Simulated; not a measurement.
The system is CuO.

```xyz
2
Lattice="0.0000 2.1166 2.1166 2.1166 0.0000 2.1166 2.1166 2.1166 0.0000" Properties=species:S:1:pos:R:3 pbc="T T T"
Cu    1.9814    1.9843    0.1219
O     2.2518    2.2488    1.9946
```

The cell comes from a database or a generator and needn't be the stable form of this composition.

| Item | Value |
| --- | --- |
| Program | unnamed code |
| Task | relaxation of cell and atoms |
| Functional | RPBE |
| Dispersion | D3(BJ) |
| Potentials or basis | built-in PAW |
| Cutoff | 420 eV (not typed: the program's choice for these potentials) |
| k mesh | 11 × 11 × 11 |
| Occupations | fermi-dirac, width 0.05 eV |
| Spin | no spin polarisation |

At the start: volume 9.48 Å³/atom.

Question: How do energy, volume and symmetry change on relaxing?

Answer: It ends after 10 steps and the volume is 8.61 Å³/atom (-9.2 %); space group Fm-3m (No. 225, to 0.05 Å).

The path:
| step | energy change (eV) | largest force (eV/Å) | volume (Å³) |
| --- | --- | --- | --- |
| 1 | 0.0000 | 1.0978 | 18.96 |
| 2 | -0.1027 | 1.4014 | 18.27 |
| 3 | -0.3420 | 1.3497 | 17.71 |
| 4 | -0.5552 | 0.0111 | 17.30 |
| 5 | -0.5599 | 0.0004 | 17.25 |
| 6 | -0.5608 | 0.0007 | 17.24 |
| 7 | -0.5608 | 0.0001 | 17.24 |
| 8 | -0.5549 | 0.0001 | 17.24 |
| 9 | -0.5551 | 0.0000 | 17.21 |
| 10 | -0.5550 | 0.0000 | 17.21 |

Final structure:
```
Cu O
1.0
     0.00000    2.04930    2.04930
     2.04931    0.00000    2.04931
     2.04931    2.04931   -0.00001
Cu O
1 1
Direct
  0.00000 0.00000 0.00000
  0.50000 0.50000 0.50000
```

Caveat: the plane-wave basis is chosen anew once the cell has moved, so the energies of steps on either side of that aren't comparable; the pressure holds a Pulay correction of +0.8 GPa for the finite cutoff; an odd number of electrons without spin polarisation forces a metal; a magnetic or distorted state may lie lower; the run has no spin polarisation; pairwise dispersion overbinds metals, which lowers pressure and volume; the PAW data sets come from PBE, with cores solved anew for the run's functional, which leaves a small shift of forces and pressure.

Time and hardware: the RPBE+D3(BJ) cell relaxation behind this (2 atoms in its input) took 1.7 min of wall time on 2 threads of Arm Neoverse V2, with a peak memory of 0.59 GiB. The command was `dft run input.yaml --threads 2 --pin off --max-ram 5632MiB --backend cpu --events-out ev --progress --plain --runs-dir out`. The host was shared, and the program was a development build.
